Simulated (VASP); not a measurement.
# Optical spectrum of independent particles: which plane-wave cutoff (eV) is enough?

VASP 6.6.1, optical spectrum of independent particles with PBE. Wanted: ε at zero frequency, electronic within 1 %; spectrum (imaginary part of ε) within 10 %.

Each entry is the loosest tested value from which on all tighter ones lie within half of the tolerance of the tightest run of that material's series.

| Material | ε at zero frequency, electronic: plane-wave cutoff (eV) | Spectrum (imaginary part of ε): plane-wave cutoff (eV) |
|---|---|---|
| MgO (Fm-3m) | 450 | 450 |
| InP (F-43m) | 290 | 200 |
| PbS (Fm-3m) | 240 | 200 |
| AlN (F-43m) | 300 | 360 |
| KBr (Fm-3m) | 200 | 240 |
| SiC (F-43m) | 300 | 300 |
| WS₂ (P6_3/mmc) | 310 | 210 |
| MoSe₂ (P6_3/mmc) | 360 | 360 |
| BaZrO₃ (Pm-3m) | 450 | 450 |

Compounds with C, N, O or F here need 300 to 450 eV, materials without C, N, O and F 200 to 360 eV (spectrum (imaginary part of ε)); the medians are 405 and 210 eV.

## The tuned input of one series: MoSe₂ (P6_3/mmc), optical spectrum of independent particles

PBE, independent-particle dielectric function; PAW potentials Mo_sv_GW, Se_GW (PBE set).

INCAR.step1:
```
SYSTEM = MoSe2
EDIFF = 1E-7 ; ENCUT = 360
GGA = PE ; ISMEAR = 0
KPAR = 4 ; LASPH = .True.
LCHARG = .True. ; LWAVE = .False.
PREC = Normal ; SIGMA = 0.02
```

INCAR.step2:
```
SYSTEM = MoSe2
ALGO = Normal ; CSHIFT = 0.1
EDIFF = 1E-6 ; ENCUT = 360
GGA = PE ; ICHARG = 11
ISMEAR = 0 ; KPAR = 4
LASPH = .True. ; LCHARG = .False.
LOPTICS = .True. ; LWAVE = .False.
NBANDS = 74 ; NEDOS = 2000
PREC = Normal ; SIGMA = 0.05
```

KPOINTS.step1:
```
k-points
0
Gamma
  9 9 2
```

KPOINTS.step2:
```
Automatic mesh
0
Gamma
  15 15 4
  0 0 0
```

POSCAR:
```
MoSe2
1.0
    3.2880000000      0.0000000000      0.0000000000
   -1.6440000000      2.8474915276      0.0000000000
    0.0000000000      0.0000000000     12.9000000000
Mo Se
2 4
Direct
    0.6666666667      0.3333333333      0.7500000000
    0.3333333333      0.6666666667      0.2500000000
    0.6666666667      0.3333333333      0.3750000000
    0.3333333333      0.6666666667      0.8750000000
    0.6666666667      0.3333333333      0.1250000000
    0.3333333333      0.6666666667      0.6250000000
```

Commands (each step's output is kept before the next begins):
```
cat potpaw_PBE.64/Mo_sv_GW/POTCAR potpaw_PBE.64/Se_GW/POTCAR > POTCAR
cp INCAR.step1 INCAR
cp KPOINTS.step1 KPOINTS
mpirun -np 4 vasp_std > vasp.out
cp INCAR.step2 INCAR
cp KPOINTS.step2 KPOINTS
mpirun -np 4 vasp_std > vasp.out
```

Cost: 9 timed runs behind this (PBE relaxation; inputs of 2 to 6 atoms) needed 3 to 22 min of wall time each (median 11 min), on 4 MPI ranks of various AMD EPYC and Intel Xeon processors. The hosts were shared with other jobs.
